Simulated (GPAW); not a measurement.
A run of GPAW 26.7.0 is set up as follows.

Contents of run.py:

```python
from ase import Atoms
from ase.calculators.mixing import SumCalculator
from ase.filters import FrechetCellFilter
from ase.io import write
from ase.optimize import BFGS
from dftd3.ase import DFTD3
from gpaw import GPAW, PW, setup_paths

setup_paths.insert(0, '.')

atoms = Atoms(['In', 'Pd'],
              cell=[[3.27188478, 0.0, 0.0],
                    [0.0, 3.27188478, 0.0],
                    [0.0, 0.0, 3.27188478]],
              scaled_positions=[[0.0, 0.0, 0.0],
                                [0.5, 0.5, 0.5]],
              pbc=True)

calc = GPAW(mode=PW(600),
            xc='PBEsol',
            kpts={'size': (8, 8, 8), 'gamma': True},
            occupations={'name': 'fermi-dirac', 'width': 0.05},
            nbands=26,
            convergence={'density': 1e-05, 'forces': 0.0001},
            maxiter=150,
            txt='gpaw.txt')
atoms.calc = SumCalculator([calc, DFTD3(damping='d3bj', params_tweaks=dict(method='pbesol', atm=True))])
opt = BFGS(FrechetCellFilter(atoms), trajectory='relax.traj', logfile='-')
done = opt.run(fmax=0.02, steps=60)
calc.write('gs.gpw')
write('result.traj', atoms)
print('Converged:', done)
print('Cell:', atoms.cell.cellpar().round(4))
print('Volume:', round(atoms.get_volume(), 4))
print(atoms.get_scaled_positions().round(5))
```

Potentials or basis: PAW data sets generated in the run's folder for this functional, pw.

Command:

```sh
$ gpaw-setup -f PBEsol In Pd
$ OMP_NUM_THREADS=1 python run.py
```

Q: Estimate the band gap on the k mesh.

A: None (metal or under the smearing width).

Q: Predict the relaxed volume.

A: 16.61 Å³/atom.

Q: What does it give for the space group after relaxing (to 0.05 Å)?

A: Pm-3m (No. 221).

Step by step:
```csv
step,energy change (eV),largest force (eV/Å),pressure (GPa),volume (Å³)
1,0.0000,0.0000,-7.15,35.03
2,-0.0222,0.0000,-5.14,34.44
3,-0.0423,0.0000,0.60,33.08
4,-0.0425,0.0000,-0.04,33.22
```

Caveat: the real-space grid changes only in steps as the cell moves; pairwise dispersion overbinds metals, which lowers pressure and volume.

Run time: the GPAW run behind this (2 atoms in its input) took 68 s on one thread of Arm Neoverse V1. The host was shared with other jobs.
